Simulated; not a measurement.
## Cd2SeS: equation of state with LDA

The system is Cd2SeS.

```
Cd Se S
1.0
     4.29765    0.00000    0.00000
    -2.14883    3.72188    0.00000
     0.00000    0.00000    7.00787
Cd Se S
2 1 1
Direct
  0.33333 0.66667 0.00964
  0.00000 0.00000 0.49023
  0.33333 0.66667 0.62575
  0.00000 0.00000 0.12238
```

The cell comes from a database or a generator and needn't be the stable form of this composition.

```
Program             : unnamed code
Task                : equation of state
Functional          : LDA
Potentials or basis : built-in PAW
Cutoff              : 420 eV
Density cutoff      : 1680 eV
k mesh              : 6 × 6 × 3
Occupations         : fermi-dirac, width 0.05 eV
Spin                : no spin polarisation
```

| Property | Result |
| --- | --- |
| Equilibrium volume | 25.46 Å³/atom (rough: see the caveat) |
| Bulk modulus at fixed shape and positions | 63 GPa (rough) |

Energy against volume, from the lowest point:
| volume (Å³/atom) | energy (meV/atom) |
| --- | --- |
| 26.342 | 0.00 |
| 26.902 | 8.83 |
| 27.463 | 21.16 |
| 28.023 | 36.56 |
| 28.584 | 54.69 |
| 29.144 | 75.19 |
| 29.705 | 97.80 |

All runs of the series together: 27 s on 2 threads of Arm Neoverse V1, on a shared host.

Caveat: the minimum lies near or beyond the end of the volumes run; the cell was scaled at fixed shape and fractional positions, which overstates the stiffness of a crystal with free parameters, most of all of layers and chains.
